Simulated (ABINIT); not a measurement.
# Y2C (R-3m) in ABINIT: equation of state

Aim: energy against volume of Y2C in PBE, for its equilibrium volume and stiffness.

All numbers are computed with ABINIT 10.8.3 (patched build); they aren't measurements. Logs are shortened: lines on timing, memory, paths and dates and some standing lists are left out, and cuts for length are marked. The log counts tension as positive stress, the text compression.

### Step 1. The crystal as given

Symmetry: R-3m, No. 166, trigonal system. Conventional cell: a = 3.625 Å, b = 3.625 Å, c = 17.964 Å, α = 90.00°, β = 90.00°, γ = 120.00°. Y (site symmetry 3m) has 3 C at 2.49 Å as nearest neighbours. Around C (site symmetry -3m) lie 6 Y at 2.49 Å.

### Step 2. Equation of state, PBE

Contents of run.abi:

```
# Datasets: one volume each
ndtset 7
getwfk -1
scalecart1 3*0.9795861087
scalecart2 3*0.9864848297
scalecart3 3*0.9932883884
scalecart4 3*1.0000000000
scalecart5 3*1.0066227096
scalecart6 3*1.0131594038
scalecart7 3*1.0196128224

# Pseudopotentials
pp_dirpath "./"
pseudos "Y.GGA_PBE-JTH.xml, C.GGA_PBE-JTH.xml"

# Structure
acell 6.3431807092 6.3431807092 6.3431807092 Angstrom
rprim
     0.2857265279     0.1649642878     0.9440058978
    -0.2857265279     0.1649642878     0.9440058978
     0.0000000000    -0.3299285756     0.9440058978
ntypat 2
znucl 39 6
natom 3
typat 1 1 2
xred
     0.7420700000     0.7420700000     0.7420700000
     0.2579300000     0.2579300000     0.2579300000
     0.0000000000     0.0000000000     0.0000000000

# Plane-wave basis
ecut 19.0
pawecutdg 38.0

# k points
kptopt 1
ngkpt 9 9 9
nshiftk 1
shiftk 0.0 0.0 0.0

# Exchange and correlation
ixc 11

# Bands and occupations
nband 17
occopt 3
tsmear 0.05 eV

# SCF cycle
nstep 100
tolvrs 1.0e-9

# Output
iomode 3
prtwf 1
prtden 0
prteig 0
prtebands 0
```

Potentials or basis: JTH PAW PBE v2.0.

Launch:

```console
abinit run.abi > log 2>&1
```

run.abo:

```text
.Version 10.8.3 of ABINIT
 DATASET    1 : space group R-3 m (#166); Bravais hR (rhombohedral)
================================================================================
 Values of the parameters that define the memory need for DATASET  1.
     intxc =       0    ionmov =       0      iscf =      17    lmnmax =      18
     lnmax =       6     mgfft =      48  mpssoang =       3    mqgrid =    3001
     natom =       3  nloc_mem =       2    nspden =       1   nspinor =       1
    nsppol =       1      nsym =      12    n1xccc =       1    ntypat =       2
    occopt =       3   xclevel =       2
       mpw =        1744          nfft =      110592          nkpt =          85
 PAW method is used; the additional fine FFT grid is defined by:
   mgfftf=        72    nfftf =    373248
================================================================================
================================================================================
[... 71 lines left out ...]
 DATASET    7 : space group R-3 m (#166); Bravais hR (rhombohedral)
================================================================================
 Values of the parameters that define the memory need for DATASET  7.
     intxc =       0    ionmov =       0      iscf =      17    lmnmax =      18
     lnmax =       6     mgfft =      48  mpssoang =       3    mqgrid =    3001
     natom =       3  nloc_mem =       2    nspden =       1   nspinor =       1
    nsppol =       1      nsym =      12    n1xccc =       1    ntypat =       2
    occopt =       3   xclevel =       2
       mpw =        1941          nfft =      110592          nkpt =          85
 PAW method is used; the additional fine FFT grid is defined by:
   mgfftf=        72    nfftf =    373248
================================================================================
================================================================================

--------------------------------------------------------------------------------
------------- Echo of variables that govern the present computation ------------
--------------------------------------------------------------------------------
 -outvars: echo values of preprocessed input variables --------
            acell      1.1986874308E+01  1.1986874308E+01  1.1986874308E+01 Bohr
              amu      8.89058500E+01  1.20110000E+01
             ecut      1.90000000E+01 Hartree
           getwfk          -1
                       outvar_i_n : Printing only first  50 k-points.
              ixc          11
           jdtset        1    2    3    4    5    6    7
                       outvar_i_n : Printing only first  50 k-points.
         kptrlatt        9    0    0      0    9    0      0    0    9
          kptrlen1     6.03909189E+01
          kptrlen2     6.08162211E+01
          kptrlen3     6.12356566E+01
          kptrlen4     6.16494236E+01
          kptrlen5     6.20577098E+01
          kptrlen6     6.24606932E+01
          kptrlen7     6.28585428E+01
            natom           3
[... 135 lines left out ...]
         ecut(hartree)=     38.000   => boxcut(ratio)=   2.20973

 getcut : COMMENT -
  Note that boxcut > 2.2 ; recall that boxcut=Gcut(box)/Gcut(sphere) = 2
  is sufficient for exact treatment of convolution.
  Such a large boxcut is a waste : you could raise ecut
  e.g. ecut=   46.387444 Hartrees makes boxcut=2

--- Pseudopotential description ------------------------------------------------
- pspini: atom type   1  psp file is ./Y.GGA_PBE-JTH.xml
 Pseudopotential format is: paw10
 basis_size (lnmax)=  6 (lmn_size= 18), orbitals=   0   0   1   1   2   2
 Spheres core radius: rc_sph= 2.22006614
 Shapefunction is BESSEL type: shapef(r,l)=aa(1,l)*jl(q(1,l)*r)+aa(2,l)*jl(q(2,l)*r)
 Radius for shape functions =  1.86063522
 Compensation charge density is not taken into account in XC energy/potential

- pspini: atom type   2  psp file is ./C.GGA_PBE-JTH.xml
 Pseudopotential format is: paw10
 basis_size (lnmax)=  4 (lmn_size=  8), orbitals=   0   0   1   1
 Spheres core radius: rc_sph= 1.50736703
 Shapefunction is SIN type: shapef(r)=[sin(pi*r/rshp)/(pi*r/rshp)]**2
 Radius for shape functions =  1.30052589
 Compensation charge density is not taken into account in XC energy/potential

   8.98055631E+02                                ecore*ucvol(ha*bohr**3)
--------------------------------------------------------------------------------

[... 1313 lines left out ...]
-Cartesian components of stress tensor (GPa)         [Pressure= -4.5299E+00 GPa]
- sigma(1 1)=  4.96039014E+00  sigma(3 2)=  0.00000000E+00
- sigma(2 2)=  4.96039013E+00  sigma(3 1)=  0.00000000E+00
- sigma(3 3)=  3.66888633E+00  sigma(2 1)=  0.00000000E+00

== END DATASET(S) ==============================================================
================================================================================

 -outvars: echo values of variables after computation  --------
            acell      1.1986874308E+01  1.1986874308E+01  1.1986874308E+01 Bohr
           etotal1    -8.3202825596E+01
           etotal2    -8.3204193702E+01
           etotal3    -8.3204962929E+01
           etotal4    -8.3205178957E+01
           etotal5    -8.3204884899E+01
           etotal6    -8.3204121808E+01
           etotal7    -8.3202935324E+01
            fcart1    -1.1676168648E-18  2.3626522595E-19  2.3969642426E-03
                       1.1676168648E-18  1.6175874853E-19 -2.3969642426E-03
                      -0.0000000000E+00 -3.9802397448E-19  1.4456028966E-19
            fcart2     8.4856764710E-20 -7.7038041435E-21 -8.8238770279E-04
                      -8.4856764710E-20  7.7038041435E-21  8.8238770279E-04
                      -0.0000000000E+00 -0.0000000000E+00 -0.0000000000E+00
            fcart3     1.7345863883E-19  9.0500055814E-20 -3.9586495621E-03
                      -1.0408203768E-18  4.8774110285E-19  3.9586495621E-03
                       8.6736173799E-19 -5.7824115866E-19 -2.8912057933E-19
            fcart4    -2.7529121223E-18 -2.2830700808E-18 -6.8153969824E-03
[... 52 lines left out ...]
           xangst3    -7.5273543210E-18  1.0214206729E-16  1.3241076037E+01
                       7.5273543210E-18  1.3075271287E-16  4.6023565731E+00
                       0.0000000000E+00  0.0000000000E+00  0.0000000000E+00
           xangst4    -2.8959406651E-17  4.3713879675E-17  1.3330545481E+01
                       3.9923373221E-18 -4.6368674505E-17  4.6334545202E+00
                       0.0000000000E+00  0.0000000000E+00  0.0000000000E+00
           xangst5     8.3015890604E-17  1.5899541493E-17  1.3418829812E+01
                       8.1853731170E-18 -1.7015568990E-17  4.6641405440E+00
                       0.0000000000E+00  0.0000000000E+00  0.0000000000E+00
           xangst6    -1.2715700996E-17 -8.6123275265E-18  1.3505967512E+01
                      -1.8419786687E-17  8.2095731188E-18  4.6944280192E+00
                       0.0000000000E+00  0.0000000000E+00  0.0000000000E+00
           xangst7     1.0612197237E-16  1.0964144506E-16  1.3591995102E+01
                       1.1378972279E-17  9.7616870593E-18  4.7243296408E+00
                       0.0000000000E+00  0.0000000000E+00  0.0000000000E+00
             xred      7.4207000000E-01  7.4207000000E-01  7.4207000000E-01
                       2.5793000000E-01  2.5793000000E-01  2.5793000000E-01
                       0.0000000000E+00  0.0000000000E+00  0.0000000000E+00
 Calculation completed.
```

It took 18 min on 1 thread of Arm Neoverse V1, shared host; peak memory 0.33 GiB.

What came out:

- Equilibrium volume: 22.67 Å³/atom
- Bulk modulus at fixed shape and positions: 82 GPa
- Pressure derivative of the bulk modulus: 3.2

Energy against volume, from the lowest point:
```csv
volume (Å³/atom),energy (meV/atom)
21.350,21.35
21.804,8.94
22.258,1.96
22.713,0.00
23.167,2.67
23.621,9.59
24.075,20.35
```

Caveat: pressures at fixed basis lie under the slope of the energies; the cell was scaled at fixed shape and fractional positions, which overstates the stiffness of a crystal with free parameters, most of all of layers and chains.
